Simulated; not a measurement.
The system is Ge.

```xyz
2
Lattice="-2.4959 2.6509 1.4369 2.4959 -2.6509 1.4369 2.4959 2.6509 -1.4369" Properties=species:S:1:pos:R:3 pbc="T T T"
Ge    0.0000    1.3254    0.1841
Ge    2.4959    1.3254    1.2529
```

This isn't the form of Ge at room conditions, which is diamond.

Base run:

* Program: an electronic-structure code
* Functional: r2SCAN
* Potentials or basis: all-electron LAPW, scalar-relativistic
* Cutoff: 252 eV (chosen from the basis error)
* Basis error allowed: 0.001 eV/atom
* k mesh: 11 × 11 × 11
* Occupations: fermi-dirac, width 0.05 eV
* Spin: no spin polarisation

Its results: pressure -1.4 GPa; largest force 0.095 eV/Å.

Problem. The run is repeated on the same cell with these changes: functional from r2SCAN to LDA. What comes out?

Solution. Pressure -4.2 GPa; largest force 0.068 eV/Å.

Wall time of the runs with 2 atoms in the input: LDA band structure, 47 s; r2SCAN band structure, 56 s. They ran on one thread of Arm Neoverse V1. This isn't a like-for-like benchmark. The hosts were shared with other jobs. The program was a development build.
